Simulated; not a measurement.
# Varying the input for Tl

The reference input for the program (plane-wave DFT with PAW):

```yaml
crystal:
  lattice:
    - [3.4559983565, 0.0, 0.0]
    - [-1.7279991783, 2.9929823722, 0.0]
    - [0.0, 0.0, 5.525]
  atoms:
    - { symbol: Tl, position: [0.3333333333, 0.6666666667, 0.25] }
    - { symbol: Tl, position: [0.6666666667, 0.3333333333, 0.75] }
basis:
  ecutwfc: 420
kpoints:
  mp_grid: { grid: [6, 6, 4] }
hamiltonian:
  xc: pbe
scf:
  occupations: { method: gaussian, width: 0.1 }
output:
  forces: true
  stress: true
  eigenvalues: true
```

Command:

```bash
dft run input.yaml --threads 1 --pin off --max-ram 1331MiB --backend cpu --events-out ev --progress --plain --runs-dir out
```

The run converges in 6 SCF iterations on 21 irreducible k-points: pressure 3.11 GPa, no gap.

These settings were drawn at random to show what each does; none of the numbers is a converged property of the crystal. Each trial's input is given as a difference from the reference's; energies are extrapolated to zero smearing where there is one, and pressure is positive in compression. Charged cells sit in a uniform background, and their pressures hang on that convention.

**Question.** Trial 1:

```diff
 crystal:
   atoms:
-    - { symbol: Tl, position: [0.3333333333, 0.6666666667, 0.25] }
+    - { symbol: Tl, position: [0.3333333333, 0.6666666667, 0.25], spin: 2.0 }
 basis:
+  ecutrho_ratio: 2
 kpoints:
-  mp_grid: { grid: [6, 6, 4] }
+  mp_grid: { grid: [3, 3, 2], shift: [0.5, 0.5, 0.5] }
 scf:
+  lower_state_search: "off"
+  n_extra_bands: 1
+  max_iter: 58
 output:
+  populations: true
+magnetization:
+  spin_polarized: true
+  magnetic_field: 10
```

How does this run end?

**Answer.** The run converges in 16 SCF iterations on 4 irreducible k-points: pressure 3.44 GPa, largest force 0.163 eV/Å, no gap, cell moment 0.15 μB (in the typed magnetic field). It warns that the density cutoff lies under the recommended one; that the bands leave little room for a larger moment; that the starting moments were lost; that the mesh lowers the symmetry.

**Question.** Trial 2:

```diff
 basis:
+  ecutrho_ratio: 3
 kpoints:
-  mp_grid: { grid: [6, 6, 4] }
+  mp_grid: { grid: [3, 3, 1] }
 scf:
+  mixing: { algorithm: anderson, beta: 0.047 }
+  max_iter: 40
```

What happens?

**Answer.** The run converges in 13 SCF iterations on 3 irreducible k-points: energy 585 meV per atom above the reference, pressure 6.61 GPa. It warns that the density cutoff lies under the recommended one.

**Question.** Trial 3:

```diff
 scf:
+  max_iter: 53
 output:
+  dos: { projected: true }
+accuracy: normal
```

What happens?

**Answer.** The program refuses the input:

```text
Error: YAML parse error: error: line 23 column 1: unknown variant `normal`, expected one of low, medium, high
```

Next try, with these keys changed back:

```diff
-accuracy: normal
```

The run converges in 6 SCF iterations on 21 irreducible k-points: the reference's energy to 0.01 meV per atom, pressure 3.11 GPa, no gap.

**Question.** Trial 4:

```diff
 basis:
+  precision: f64
 hamiltonian:
-  xc: pbe
+  xc: pbesol
 scf:
+  mixing: { beta: 0.054 }
+  initial_density: { chi_scale: 0, normalization: atom }
+  max_iter: 100
```

What happens?

**Answer.** The run converges in 7 SCF iterations on 21 irreducible k-points: pressure -0.09 GPa, no gap.

**Question.** Trial 5:

```diff
+total_charge: 2
 basis:
-  ecutwfc: 420
+  ecutwfc: "22 Ry"
 kpoints:
-  mp_grid: { grid: [6, 6, 4] }
+  mp_grid: { grid: [7, 2, 3] }
 hamiltonian:
+  dispersion: none
 scf:
-  occupations: { method: gaussian, width: 0.1 }
+  occupations: { method: fixed }
+  lower_state_search: standard
+  n_extra_bands: 30
+  max_iter: 30
+  convergence: { dr2_threshold: "1e-10 eV" }
```

How does this run end?

**Answer.** The run converges in 8 SCF iterations on 16 irreducible k-points: pressure 21.79 GPa (with the neutralising background of the charged cell), largest force 0.064 eV/Å, gap on the sampled k-points 1.28 eV (the reference is a metal, so it comes from the sampling or the changed settings). It warns that the cutoff lies under the recommended one, 420 eV for these potentials; that the mesh lowers the symmetry.

**Question.** Trial 6:

```diff
 kpoints:
-  mp_grid: { grid: [6, 6, 4] }
+  mp_grid: { grid: [5, 3, 4] }
```

What happens?

**Answer.** The run converges in 6 SCF iterations on 24 irreducible k-points: energy 64.3 meV per atom above the reference, pressure 3.27 GPa, largest force 0.066 eV/Å, no gap. It warns that the mesh lowers the symmetry.

**Question.** Trial 7 (atoms moved):

```diff
 crystal:
   atoms:
-    - { symbol: Tl, position: [0.3333333333, 0.6666666667, 0.25] }
-    - { symbol: Tl, position: [0.6666666667, 0.3333333333, 0.75] }
+    - { symbol: Tl, position: [0.3825041323, 0.7227600067, 0.2991766567] }
+    - { symbol: Tl, position: [0.6421394572, 0.3703225827, 0.7077222314] }
```

How does this run end?

**Answer.** The run converges in 6 SCF iterations on 76 irreducible k-points: energy 216 meV per atom above the reference, pressure 7.20 GPa, largest force 1.940 eV/Å, no gap.

**Question.** Trial 8:

```diff
 scf:
-  occupations: { method: gaussian, width: 0.1 }
+  occupations: { method: fermi_dirac, width: "600 K" }
```

How does this run end?

**Answer.** The run converges in 6 SCF iterations on 21 irreducible k-points: energy 0.22 meV per atom below the reference, pressure 3.10 GPa, no gap.

**Question.** Trial 9:

```diff
 basis:
-  ecutwfc: 420
+  ecutwfc: "20 Ha"
 kpoints:
-  mp_grid: { grid: [6, 6, 4] }
+  mp_grid: { grid: [3, 3, 2], shift: [0.25, 0.25, 0.25] }
```

What does the program give?

**Answer.** The run converges in 6 SCF iterations on 12 irreducible k-points: energy 80.7 meV per atom below the reference, pressure 2.95 GPa, largest force 0.013 eV/Å, no gap. It warns that the mesh lowers the symmetry.

**Question.** Trial 10:

```diff
 basis:
+  ecutrho_ratio: 2
 kpoints:
-  mp_grid: { grid: [6, 6, 4] }
+  mp_grid: { kspacing: 0.75 }
+  band_path: { path: [[0, 0, 0], [0.5, 0, 0], [0.5, 0.5, 0.5]], npoints: 8 }
 scf:
-  occupations: { method: gaussian, width: 0.1 }
+  occupations: { method: gaussian, width: 0.021 }
+  mixing: { beta: 0.034, preconditioner: local_kerker }
+  initial_density: { chi_scale: 0, normalization: atom }
+  max_iter: 68
```

How does this run end?

**Answer.** The run converges in 7 SCF iterations on 6 irreducible k-points: energy 341 meV per atom above the reference, pressure 3.15 GPa, no gap. It warns that the density cutoff lies under the recommended one.

Wall-clock times with 2 atoms in the input, where recorded: PBE single point (10 runs), 2.2 to 7.7 s each; PBEsol single point, 3.9 s. They ran on one thread (processor not recorded). This isn't a like-for-like benchmark. The program was a development build.
